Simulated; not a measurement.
A 4-atom cell of InSe started from a crystallographic database: a single-point calculation in a PAW code (r2SCAN). The cell was relaxed beforehand with r2SCAN+rVV10.

input.yaml:
```yaml
crystal:
  lattice:
    - [2.0105578941, 1.1607961414, 8.410665907]
    - [-2.0105578941, 1.1607961414, 8.410665907]
    - [0.0, -2.3215922828, 8.410665907]
  atoms:
    - { symbol: In, position: [0.0004771572, 0.0004771572, 0.0004771572] }
    - { symbol: In, position: [0.1108703964, 0.1108703964, 0.1108703964] }
    - { symbol: Se, position: [0.6169580837, 0.6169580837, 0.6169580837] }
    - { symbol: Se, position: [0.8276943626, 0.8276943626, 0.8276943626] }
kpoints:
  mp_grid: { grid: [8, 8, 8] }
  band_path:
    path:
      - [0.0, 0.0, 0.0]
      - [-0.5, -0.5, -0.5]
      - [-0.5, -0.1793653849, -0.8206346151]
      - [-0.1793653849, 0.1793653849, -0.5]
      - [0.0, 0.0, -0.5]
      - [0.0, 0.3396826925, -0.3396826925]
      - [-0.3396826925, 0.0, -0.6603173075]
      - [-0.5, 0.0, -0.5]
    npoints: 1
hamiltonian:
  xc: r2scan
scf:
  occupations: { method: fixed }
  n_extra_bands: 5
output:
  forces: true
  stress: true
  eigenvalues: true
```

Command: `dft run input.yaml --threads 2 --pin off --max-ram 2211MiB --backend cpu --events-out ev --progress --plain --runs-dir out`.

Question: What does the program print?

Answer: Abridged output:
```
scf.n_extra_bands = 5 over 29 filled bands (N_el = 58.0): the run solves 34 bands
Pseudopotential: In, paw, valence charge 13, recommended cutoff 500 eV (meta_gga)
Pseudopotential: Se, paw, valence charge 16, recommended cutoff 500 eV (meta_gga)
Functional definition: r2SCAN
Crystal: 4 atoms, lattice volume = 117.775 Å³
Basis set: ecut = 500 eV, 3001 PW (Γ), FFT grids on a1−a3, a2−a3, a3
Symmetry: 6 space group operations
Space group: R3m (ITA 160)
k-points: 65 of 512 (time reversal used)
SCF iter   1: HF=-22182.590010 eV  Δρ=5.94e-3  dr2=3.21e-2
SCF iter   2: HF=-22182.602304 eV  Δρ=2.47e-3  dr2=5.30e-3
SCF iter   3: HF=-22182.602522 eV  Δρ=6.84e-4  dr2=4.86e-4
SCF iter   4: HF=-22182.602608 eV  Δρ=1.69e-4  dr2=3.83e-5
SCF iter   5: HF=-22182.602613 eV  Δρ=5.42e-5  dr2=5.20e-6
SCF iter   6: HF=-22182.602615 eV  Δρ=1.66e-5  dr2=6.80e-7
SCF iter   7: HF=-22182.602615 eV  Δρ=5.04e-6  dr2=3.98e-8
SCF 1 converged in 7 iterations: F = -22182.602615 eV  dr2 = 3.98e-8
Free energy (F): -22182.602615 eV
Fermi energy:    6.975756 eV
--- Forces (eV/Å), atoms counted from 1 ---
  atom   1  In      0.00000      0.00000    -0.01184
  atom   2  In      0.00000      0.00000      0.01118
  atom   3  Se      0.00000      0.00000      0.02983
  atom   4  Se      0.00000      0.00000    -0.02918
--- Stress (GPa, compression-positive) ---
        0.779797       0.000000       0.000000
        0.000000       0.779797       0.000000
        0.000000       0.000000       0.791167
  P = ⅓ Tr σ = 0.7836 GPa (7.836 kbar)
--- Band table (eV; the first three rows and the last of 65) ---
  k-point 0: bands = […, 3.6132, 5.4843, 5.5797, 5.5797, 5.6635, 5.6635, 8.9643, 9.5047, 11.6126, 11.6126, …]
  k-point 1: bands = […, 3.3174, 4.6292, 5.2176, 5.3833, 5.4983, 5.8538, 9.3124, 10.1426, 10.9368, 11.7616, …]
  k-point 2: bands = […, 2.4878, 3.4243, 4.8959, 4.9902, 5.1157, 5.9380, 9.2788, 9.4893, 11.4431, 11.6165, …]
  k-point 64: bands = […, 2.6512, 5.5039, 5.5039, 5.7460, 5.7460, 6.9758, 7.7980, 9.5378, 11.5327, 11.5327, …]
```
The trailing digits, and the zero of the energies, depend on the potentials and thresholds.

The rows of the band table are 0: (0, 0, 0) = Γ, 1: (0, 0, 1/8), 2: (0, 0, 1/4), 64: (-1/2, -1/2, -1/2) = T.

bands.tsv, columns around the gap (it counts bands from 0):
```tsv
# k_distance	band_24	band_25	band_26	band_27	band_28	band_29	band_30	band_31	band_32
# fermi_ev = 6.975756
# [0, 0, 0] at k_distance = 0.000000
# [-0.5, -0.5, -0.5] at k_distance = 0.373525
# [-0.5, -0.1793653849, -0.8206346151] at k_distance = 1.375539
# [-0.1793653849, 0.1793653849, -0.5] at k_distance = 1.633868
# [0, 0, -0.5] at k_distance = 2.194402
# [0, 0.3396826925, -0.3396826925] at k_distance = 2.739851
# [-0.3396826925, 0, -0.6603173075] at k_distance = 2.991228
# [-0.5, 0, -0.5] at k_distance = 3.492235
# levels_relative_to = fermi_ev
0.000	-1.491	-1.396	-1.396	-1.312	-1.312	1.989	2.529	4.637	4.637
0.374	-1.472	-1.472	-1.230	-1.230	0.000	0.822	2.562	4.557	4.557
1.376	-4.091	-3.744	-2.601	-2.303	-1.845	1.947	2.807	3.689	4.827
1.634	-4.091	-3.744	-2.601	-2.303	-1.845	1.947	2.807	3.689	4.827
2.194	-3.558	-2.432	-2.416	-2.347	-1.731	1.478	2.279	4.057	4.363
2.740	-4.096	-3.762	-2.638	-2.282	-1.817	1.988	2.728	3.715	4.801
2.991	-4.096	-3.762	-2.638	-2.282	-1.817	1.988	2.728	3.715	4.801
3.492	-3.315	-2.692	-2.607	-2.146	-1.572	1.509	2.233	3.710	3.974
```
In order the rows are Γ, T, H₂, H₀, L, S₀, S₂, F.

r2SCAN gives a direct gap of 0.82 eV at T. The gap is the least over the mesh and the extra points. With the atoms held, the mean pressure is +0.78 GPa (compression positive). The largest force is 0.03 eV/Å.

(Simulation; spin polarisation is off.)

Spin-orbit coupling is left out, which matters wherever the heavy atoms make up the band edges.

Timing: 4 timed runs behind this (inputs of 4 atoms) needed 36 s to 3.8 min of wall time each, on 2 threads (processor not recorded). For example: r2SCAN single point, 67 s; r2SCAN+rVV10 relaxation, 3.8 min. This isn't a like-for-like benchmark. The program was a development build.
